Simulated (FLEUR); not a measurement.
# InRh (Pm-3m) in FLEUR: a series of runs

One crystal, InRh, is run at these levels: LDA, PBEsol; tasks: band structure.

Program: FLEUR MaX-R8.1 (later development tree). These are calculated values, not measurements. Logs are shortened: lines on timing, memory, paths and dates and some standing lists are left out, and cuts for length are marked.

## 1. The crystal as given

It takes space group Pm-3m (No. 221, cubic). Conventional cell: a = 3.196 Å, b = 3.196 Å, c = 3.196 Å, α = 90.00°, β = 90.00°, γ = 90.00°. In (site symmetry m-3m) is surrounded by 8 Rh at 2.77 Å. Around Rh (site symmetry m-3m) lie 8 In at 2.77 Å.

## 2. Band structure, LDA

The input, inp.xml:

```xml
<?xml version="1.0" encoding="UTF-8" standalone="no"?>
<fleurInput fleurInputVersion="0.39">
   <comment>
      InRh                                                                                                
   </comment>
   <calculationSetup>
      <cutoffs Kmax="4.32" Gmax="13.4" GmaxXC="13.4" numbands="0"/>
      <scfLoop itmax="60" minDistance="0.00001" maxIterBroyd="15" imix="Anderson" alpha="0.05" precondParam="0.0" spinf="2.0" sdNocoIR="T"/>
      <coreElectrons ctail="T" frcor="F" kcrel="0" coretail_lmax="0"/>
      <xcFunctional name="vwn" relativisticCorrections="F"/>
      <magnetism jspins="1"/>
      <soc l_soc="F" theta="0.0" phi="0.0" spav="F"/>
      <expertModes spex="0" secvar="F"/>
      <geometryOptimization l_f="F" forcealpha="1.0" forcemix="BFGS" epsdisp="0.00001" epsforce="0.00001"/>
      <ldaU l_linMix="F" mixParam="0.05" spinf="1.0"/>
   </calculationSetup>
   <cell>
      <bzIntegration valenceElectrons="38.0" mode="hist" fermiSmearingEnergy="0.00183747">
         <kPointListSelection listName="default-1"/>
         <!-- k-points included here -->
         <xi:include xmlns:xi="http://www.w3.org/2001/XInclude" href="kpts.xml"> </xi:include>
      </bzIntegration>
      <!-- symmetry operations included here -->
      <xi:include xmlns:xi="http://www.w3.org/2001/XInclude" href="sym.xml"> </xi:include>
      <bulkLattice scale="1.0">
         <bravaisMatrix>
[... 32 lines left out ...]
         </electronConfig>
         <energyParameters s="5" p="5" d="4" f="4"/>
         <lo type="SCLO" l="0" n="4" eDeriv="0"/>
         <lo type="SCLO" l="1" n="4" eDeriv="0"/>
         <lo type="SCLO" l="1" n="4" eDeriv="1"/>
         <lo type="SCLO" l="2" n="4" eDeriv="2"/>
         <lo type="SCLO" l="3" n="4" eDeriv="2"/>
      </species>
   </atomSpecies>
   <atomGroups>
      <atomGroup species="Indium (In)">
         <relPos label="                   1">1.000/2.000 1.000/2.000 1.000/2.000</relPos>
         <force calculate="T" relaxXYZ="TTT"/>
      </atomGroup>
      <atomGroup species="Rhodium (Rh)">
         <relPos label="                   2">.0000000000 .0000000000 .0000000000</relPos>
         <force calculate="T" relaxXYZ="TTT"/>
      </atomGroup>
   </atomGroups>
   <output dos="F" band="F" slice="F">
      <checks vchk="F" cdinf="F"/>
      <bandDOS minEnergy="-.5*Htr" maxEnergy="0.5*Htr" sigma="0.015" storeEVData="T"/>
      <vacuumDOS vacdos="F" integ="F" star="F" nstars="0" locx1="0.0" locy1="0.0" locx2="0.0" locy2="0.0" nstm="0" tworkf="0.0"/>
      <unfoldingBand unfoldBand="F" supercellX="1" supercellY="1" supercellZ="1"/>
      <plotting iplot="0" polar="F">
         <plot TwoD="T" vec1="  1.0  0.0  0.0" vec2="  0.0  1.0  0.0" vec3="  0.0  0.0  1.0" zero="  0.0  0.0  0.0" file="plot"/>
      </plotting>
      <chargeDensitySlicing numkpt="0" minEigenval="0.0" maxEigenval="0.0" nnne="0" pallst="F"/>
      <specialOutput eonly="F"/>
      <moessbauerParams electricFieldGradient="T" isomerShift="T" coreHyperfine="T" valenceHyperfine="T"/>
      <magneticCircularDichroism mcd="F" energyLo="-10.0" energyUp="0.0"/>
   </output>
  <!-- We include the file relax.xml here to enable relaxations (see documentation) -->
  <xi:include xmlns:xi="http://www.w3.org/2001/XInclude" href="relax.xml"> <xi:fallback/> </xi:include>
</fleurInput>
```

The input, crystal.txt:

```
InRh
&input cartesian=F /
3.1960000000  0.0000000000  0.0000000000
0.0000000000  3.1960000000  0.0000000000
0.0000000000  0.0000000000  3.1960000000
1.8897261246
1.0 1.0 1.0

2
49 0.5000000000  0.5000000000  0.5000000000
45 0.0000000000  0.0000000000  0.0000000000

&kpt div1=8 div2=8 div3=8 gamma=T /
```

The input, inp.xml (bands):

```
<?xml version="1.0" encoding="UTF-8" standalone="no"?>
<fleurInput fleurInputVersion="0.39">
   <comment>
      InRh                                                                                                
   </comment>
   <calculationSetup>
      <cutoffs Kmax="4.32" Gmax="13.4" GmaxXC="13.4" numbands="0"/>
      <scfLoop itmax="60" minDistance="0.00001" maxIterBroyd="15" imix="Anderson" alpha="0.05" precondParam="0.0" spinf="2.0" sdNocoIR="T"/>
      <coreElectrons ctail="T" frcor="F" kcrel="0" coretail_lmax="0"/>
      <xcFunctional name="vwn" relativisticCorrections="F"/>
      <magnetism jspins="1"/>
      <soc l_soc="F" theta="0.0" phi="0.0" spav="F"/>
      <expertModes spex="0" secvar="F"/>
      <geometryOptimization l_f="F" forcealpha="1.0" forcemix="BFGS" epsdisp="0.00001" epsforce="0.00001"/>
      <ldaU l_linMix="F" mixParam="0.05" spinf="1.0"/>
   </calculationSetup>
   <cell>
      <bzIntegration valenceElectrons="38.0" mode="hist" fermiSmearingEnergy="0.00183747">
         <kPointListSelection listName="path-1"/>
         <!-- k-points included here -->
         <xi:include xmlns:xi="http://www.w3.org/2001/XInclude" href="kpts.xml"> </xi:include>
      </bzIntegration>
      <!-- symmetry operations included here -->
      <xi:include xmlns:xi="http://www.w3.org/2001/XInclude" href="sym.xml"> </xi:include>
      <bulkLattice scale="1.0">
         <bravaisMatrix>
[... 33 lines left out ...]
         <energyParameters s="5" p="5" d="4" f="4"/>
         <lo type="SCLO" l="0" n="4" eDeriv="0"/>
         <lo type="SCLO" l="1" n="4" eDeriv="0"/>
         <lo type="SCLO" l="1" n="4" eDeriv="1"/>
         <lo type="SCLO" l="2" n="4" eDeriv="2"/>
         <lo type="SCLO" l="3" n="4" eDeriv="2"/>
      </species>
   </atomSpecies>
   <atomGroups>
      <atomGroup species="Indium (In)">
         <relPos label="                   1">1.000/2.000 1.000/2.000 1.000/2.000</relPos>
         <force calculate="T" relaxXYZ="TTT"/>
      </atomGroup>
      <atomGroup species="Rhodium (Rh)">
         <relPos label="                   2">.0000000000 .0000000000 .0000000000</relPos>
         <force calculate="T" relaxXYZ="TTT"/>
      </atomGroup>
   </atomGroups>
   <output dos="F" band="T" slice="F">
      <checks vchk="F" cdinf="F"/>
      <bandDOS minEnergy="-.5*Htr" maxEnergy="0.5*Htr" sigma="0.015" storeEVData="T"/>
      <vacuumDOS vacdos="F" integ="F" star="F" nstars="0" locx1="0.0" locy1="0.0" locx2="0.0" locy2="0.0" nstm="0" tworkf="0.0"/>
      <unfoldingBand unfoldBand="F" supercellX="1" supercellY="1" supercellZ="1"/>
      <plotting iplot="0" polar="F">
         <plot TwoD="T" vec1="  1.0  0.0  0.0" vec2="  0.0  1.0  0.0" vec3="  0.0  0.0  1.0" zero="  0.0  0.0  0.0" file="plot"/>
      </plotting>
      <chargeDensitySlicing numkpt="0" minEigenval="0.0" maxEigenval="0.0" nnne="0" pallst="F"/>
      <specialOutput eonly="F"/>
      <moessbauerParams electricFieldGradient="T" isomerShift="T" coreHyperfine="T" valenceHyperfine="T"/>
      <magneticCircularDichroism mcd="F" energyLo="-10.0" energyUp="0.0"/>
   </output>
  <!-- We include the file relax.xml here to enable relaxations (see documentation) -->
  <xi:include xmlns:xi="http://www.w3.org/2001/XInclude" href="relax.xml"> <xi:fallback/> </xi:include>
</fleurInput>
```

Potentials or basis: all-electron, FLAPW.

Run with:

```
inpgen -f crystal.txt -profile fastHighL
# inp.xml edited to the form shown
fleur_MPI
fleur_MPI   # second run, on inp.xml (bands)
```

Output:

```text
Welcome to FLEUR        (www.flapw.de)
      MaX-Release 8.1          (www.max-centre.eu)

 ========== k-point set info ==========
 Selected k-point list: default-1
 k-point list type: mesh
 8 x 8 x 8
 Number of k points: 35

 ------------Calculation Setup---------------------------
 Number of MPI-tasks      :            1
 Number of PE/node        :            1
 Number of OMP-threads    :            1
 Most efficient MPI parallelization for:
           1           5           7          35
 Additional eigenvalue parallelization possible
 Number of basis functions:          376
 Approximate size of matrices (H+S) per k-point:         0.002 GB
 --------------------------------------------------------
 Iteration:     1   Distance:       8.28927478 me/bohr^3
 Iteration:     2   Distance:       7.44456618 me/bohr^3
 Iteration:     3   Distance:       3.57996081 me/bohr^3
 Iteration:     4   Distance:       2.07315596 me/bohr^3
 Iteration:     5   Distance:       1.85663129 me/bohr^3
 Iteration:     6   Distance:       0.36000644 me/bohr^3
 Iteration:     7   Distance:       0.12250789 me/bohr^3
 Iteration:     8   Distance:       0.14337316 me/bohr^3
 Iteration:     9   Distance:       0.03740371 me/bohr^3
 Iteration:    10   Distance:       0.02490234 me/bohr^3
 Iteration:    11   Distance:       0.00096433 me/bohr^3
 Iteration:    12   Distance:       0.00125580 me/bohr^3
 Iteration:    13   Distance:       0.00016423 me/bohr^3
 Iteration:    14   Distance:       0.00011378 me/bohr^3
 Iteration:    15   Distance:       0.00000709 me/bohr^3

 ********************************************************************
 Run finished successfully
 Stop message:
   all done
 ********************************************************************
```

output (bands):

```text
Welcome to FLEUR        (www.flapw.de)
      MaX-Release 8.1          (www.max-centre.eu)

 ========== k-point set info ==========
 Selected k-point list: path-1
 k-point list type: path
 Number of k points: 60

 ------------Calculation Setup---------------------------
 Number of MPI-tasks      :            1
 Number of PE/node        :            1
 Number of OMP-threads    :            1
 Most efficient MPI parallelization for:
           1           2           3           4           5           6          10          12          15          20          30          60
 Additional eigenvalue parallelization possible
 Number of basis functions:          378
 Approximate size of matrices (H+S) per k-point:         0.002 GB
 --------------------------------------------------------
 Fermi energy correction for metals:
 Fermi energy in bands.* files may not be consistent with last density.
 Please correct it manually (e.g. in band.gnu file).

 Note: Band structure data (together with different weights) is also stored in the banddos.hdf file.
       A convenient way of extracting and plotting the data from that file is by making use of the

 ********************************************************************
 Run finished successfully
 Stop message:
   Charge density postprocessing done.
 ********************************************************************
```

out.xml (last iteration):

```text
<iteration numberForCurrentRun="   15" overallNumber="   15">
         <energyParameters units="Htr">
            <atomicEP atomType="1" spin="1" branch="5s" branchLowest="-3.77" branchHighest="1.76" value="0.1493213729"/>
            <atomicEP atomType="1" spin="1" branch="5p" branchLowest="-2.24" branchHighest="2.54" value="0.3111411672"/>
            <atomicEP atomType="1" spin="1" branch="4d" branchLowest="-15.29" branchHighest="0.05" value="-0.0743696561"/>
            <atomicEP atomType="1" spin="1" branch="4f" branchLowest="-9.99" branchHighest="2.42" value="0.6284512737"/>
            <loAtomicEP atomType="1" spin="1" branch="4s" branchLowest="-28.30" branchHighest="-3.77" value="-3.7777038303"/>
            <loAtomicEP atomType="1" spin="1" branch="4p" branchLowest="-23.20" branchHighest="-2.24" value="-2.2635070893"/>
            <loAtomicEP atomType="1" spin="1" branch="4p" branchLowest="-23.20" branchHighest="-2.24" value="-2.2635070893"/>
            <loAtomicEP atomType="1" spin="1" branch="4d" branchLowest="-15.29" branchHighest="0.05" value="-0.0846821558"/>
            <loAtomicEP atomType="1" spin="1" branch="4f" branchLowest="-9.99" branchHighest="2.42" value="0.6284529306"/>
            <atomicEP atomType="2" spin="1" branch="5s" branchLowest="-2.41" branchHighest="1.82" value="0.3115020645"/>
            <atomicEP atomType="2" spin="1" branch="5p" branchLowest="-1.21" branchHighest="2.47" value="0.4434835144"/>
            <atomicEP atomType="2" spin="1" branch="4d" branchLowest="-10.44" branchHighest="0.57" value="0.3642455237"/>
            <atomicEP atomType="2" spin="1" branch="4f" branchLowest="-9.99" branchHighest="2.37" value="0.7352041853"/>
            <loAtomicEP atomType="2" spin="1" branch="4s" branchLowest="-21.26" branchHighest="-2.41" value="-2.4147565586"/>
            <loAtomicEP atomType="2" spin="1" branch="4p" branchLowest="-17.10" branchHighest="-1.21" value="-1.2425683486"/>
            <loAtomicEP atomType="2" spin="1" branch="4p" branchLowest="-17.10" branchHighest="-1.21" value="-1.2425683486"/>
            <loAtomicEP atomType="2" spin="1" branch="4d" branchLowest="-10.44" branchHighest="0.57" value="0.3601676912"/>
            <loAtomicEP atomType="2" spin="1" branch="4f" branchLowest="-9.99" branchHighest="2.37" value="0.7352059213"/>
         </energyParameters>
         <eigenvalues>
            <eigenvaluesAt spin="1" ikpt="1" k_x="0.00000000" k_y="0.00000000" k_z="0.00000000">
                      -3.7776971265       -2.4149641755       -2.2559526587       -2.2559526587       -2.2559526587
                      -1.2379064320       -1.2379064320       -1.2379064320       -0.0969066331       -0.0969066331
                      -0.0782563269       -0.0782563269       -0.0782563269        0.0653141058        0.3275672032
                       0.3275672032        0.4072113136        0.4072113136        0.4072113136        0.6175817916
                       0.6175817916        0.6175817916        0.8491960879        0.8877023797        0.8877023797
                       1.0392769673        1.0392769673        1.0392769673        1.2743223154        1.2743223154
            </eigenvaluesAt>
            <eigenvaluesAt spin="1" ikpt="2" k_x="0.00000000" k_y="0.00000000" k_z="0.12500000">
                      -3.7776954591       -2.4149463119       -2.2559900412       -2.2559475130       -2.2559475130
                      -1.2382765820       -1.2378812298       -1.2378812298       -0.0964405877       -0.0945316067
                      -0.0789130089       -0.0789130089       -0.0780151927        0.0751450544        0.3274726523
                       0.3285264459        0.3970948210        0.3970948210        0.4065675339        0.5673184315
[... 56 lines left out ...]
         </allElectronCharges>
         <moessbauerParams unitsHFF="kG" unitsIS="e/bohr^3" unitsEFG="Htr/bohr^2">
            <coreIsomerShift atomType="1" isTotal="176257.32801">
               <shell n="1" l="0" isomerShift="154360.71725"/>
               <shell n="2" l="0" isomerShift="17946.29273"/>
               <shell n="2" l="1" isomerShift="412.91563"/>
               <shell n="3" l="0" isomerShift="3451.76658"/>
               <shell n="3" l="1" isomerShift="85.63582"/>
               <shell n="3" l="2" isomerShift="0.00001"/>
            </coreIsomerShift>
            <coreIsomerShift atomType="2" isTotal="121804.32077">
               <shell n="1" l="0" isomerShift="107222.68131"/>
               <shell n="2" l="0" isomerShift="12075.78933"/>
               <shell n="2" l="1" isomerShift="228.95190"/>
               <shell n="3" l="0" isomerShift="2231.75931"/>
               <shell n="3" l="1" isomerShift="45.13891"/>
               <shell n="3" l="2" isomerShift="0.00001"/>
            </coreIsomerShift>
            <isomerShift atomType="1" nucleusRadius="0.0001148" averageDensity="176988.31938"/>
            <isomerShift atomType="2" nucleusRadius="0.0001107" averageDensity="122230.96233"/>
            <electricFieldGradient atomType="1" VXX="0.00000" VYY="0.00000" VZZ="0.00000" asymParam="0.00000">
            </electricFieldGradient>
            <electricFieldGradient atomType="2" VXX="0.00000" VYY="0.00000" VZZ="0.00000" asymParam="0.00000">
            </electricFieldGradient>
         </moessbauerParams>
         <totalEnergy                                    value="   -10658.8721630412" units="Htr">
            <sumOfEigenvalues                            value="    -6375.3115343390">
               <coreElectrons value="-6345.0677350549"/>
               <valenceElectrons value="-30.2437992841"/>
            </sumOfEigenvalues>
            <densityCoulombPotentialIntegral value="-17147.7485939046"/>
            <densityEffectivePotentialIntegral value="-17531.3330226568"/>
            <chargeDenXCDenIntegral value="-289.3047652492"/>
            <FockExchangeEnergyValence value="0.0000000000"/>
            <FockExchangeEnergyCore value="0.0000000000"/>
            <atomTypeDependentContributions atomType="1">
               <electronNucleiInteractionDifferentMTs value="7116.4893213602"/>
               <MadelungTerm value="-32.7382708057"/>
            </atomTypeDependentContributions>
            <atomTypeDependentContributions atomType="2">
               <electronNucleiInteractionDifferentMTs value="5783.1802027220"/>
               <MadelungTerm value="-19.3067942696"/>
            </atomTypeDependentContributions>
            <tkbTimesEntropy value="0.0003970771"/>
            <freeEnergy value="-10658.8725601183"/>
            <extrapolationTo0K value="-10658.8723615797"/>
         </totalEnergy>
         <densityConvergence units="me/bohr^3">
            <chargeDensity spin="1" distance="0.0000070921"/>
         </densityConvergence>
      </iteration>
```

Run time: 32 s. Hardware: 1 thread of Arm Neoverse V2, shared host; peak memory 0.05 GiB.

What came out:

```yaml
Free_energy: -290042.6982 eV
Band_gap_along_the_path: none (metal or under the smearing width)
Valence_electrons_inside_the_program's_atomic_spheres: In 18.68; Rh 15.94 (radii In 2.27, Rh 2.52 bohr)
```

Levels at the corners of the path, in eV from the Fermi level:
```
point  band 15  band 16  band 17  band 18  band 19  band 20  band 21  band 22  band 23  band 24
    Γ    -3.39    -3.39    -1.22    -1.22    -1.22     4.50     4.50     4.50    10.80    11.85
    X    -6.21    -3.41    -2.64    -2.64    -1.34     0.02    10.23    10.67    10.67    11.59
    M    -3.01    -2.36    -2.36    -1.79    -1.79    -0.53     2.86     3.59     9.82    11.58
    Γ    -3.39    -3.39    -1.22    -1.22    -1.22     4.50     4.50     4.50    10.80    11.85
    R    -4.80    -4.80    -0.47    -0.47     0.06     4.32     4.32     4.32     5.68     5.68
    X    -6.21    -3.41    -2.64    -2.64    -1.34     0.02    10.23    10.67    10.67    11.59
    M    -3.01    -2.36    -2.36    -1.79    -1.79    -0.53     2.86     3.59     9.82    11.58
    R    -4.80    -4.80    -0.47    -0.47     0.06     4.32     4.32     4.32     5.68     5.68
```

Core levels (eV from the Fermi level):
| atom | levels |
| --- | --- |
| 1 In | 1s1/2 -27699.7, 2s1/2 -4143.6, 2p1/2 -3866.1, 2p3/2 -3655.5, 3s1/2 -782.3, 3p1/2 -670.2, 3p3/2 -632.1, 3d3/2 -433.0, 3d5/2 -425.2 |
| 2 Rh | 1s1/2 -22992.4, 2s1/2 -3329.8, 2p1/2 -3084.6, 2p3/2 -2940.2, 3s1/2 -590.9, 3p1/2 -494.9, 3p3/2 -470.0, 3d3/2 -299.3, 3d5/2 -294.4 |

Caveat: spin-orbit coupling is left out, which moves the levels of the heavy elements.

## 3. Band structure, PBEsol

Changes to inp.xml since step 2:

```diff
@@ -9,3 +9,3 @@
       <coreElectrons ctail="T" frcor="F" kcrel="0" coretail_lmax="0"/>
-      <xcFunctional name="vwn" relativisticCorrections="F"/>
+      <xcFunctional name="PBEs" relativisticCorrections="F"/>
       <magnetism jspins="1"/>
```

crystal.txt is that of step 2.

Changes to inp.xml (bands) since step 2:

```diff
@@ -9,3 +9,3 @@
       <coreElectrons ctail="T" frcor="F" kcrel="0" coretail_lmax="0"/>
-      <xcFunctional name="vwn" relativisticCorrections="F"/>
+      <xcFunctional name="PBEs" relativisticCorrections="F"/>
       <magnetism jspins="1"/>
```

Potentials or basis: all-electron, FLAPW.

Run with:

```
inpgen -f crystal.txt -profile fastHighL
# inp.xml edited to the form shown
fleur_MPI
fleur_MPI   # second run, on inp.xml (bands)
```

It took 35 s on 1 thread of Arm Neoverse V2, shared host; peak memory 0.08 GiB.

Results (log left out):

```
Free energy                                           : -290169.8068 eV
Band gap along the path                               : none (metal or under the smearing width)
Valence electrons inside the program's atomic spheres : In 18.66; Rh 15.94 (radii In 2.27, Rh 2.52 bohr)
```

Levels at the corners of the path, in eV from the Fermi level:
```
point  band 17  band 18  band 19  band 20  band 21  band 22
    Γ    -1.23    -1.23    -1.23     4.53     4.53     4.53
    X    -2.64    -2.64    -1.35     0.03    10.11    10.75
    M    -2.39    -1.80    -1.80    -0.53     2.92     3.60
    Γ    -1.23    -1.23    -1.23     4.53     4.53     4.53
    R    -0.47    -0.47     0.23     4.25     4.25     4.25
    X    -2.64    -2.64    -1.35     0.03    10.11    10.75
    M    -2.39    -1.80    -1.80    -0.53     2.92     3.60
    R    -0.47    -0.47     0.23     4.25     4.25     4.25
```

Core levels (eV from the Fermi level):
```tsv
atom	levels
1 In	1s1/2 -27718.1, 2s1/2 -4145.8, 2p1/2 -3866.5, 2p3/2 -3655.8, 3s1/2 -783.1, 3p1/2 -670.4, 3p3/2 -632.3, 3d3/2 -432.8, 3d5/2 -425.0
2 Rh	1s1/2 -23009.0, 2s1/2 -3331.7, 2p1/2 -3085.0, 2p3/2 -2940.5, 3s1/2 -591.7, 3p1/2 -495.2, 3p3/2 -470.3, 3d3/2 -299.2, 3d5/2 -294.3
```

Caveat: spin-orbit coupling is left out, which moves the levels of the heavy elements.
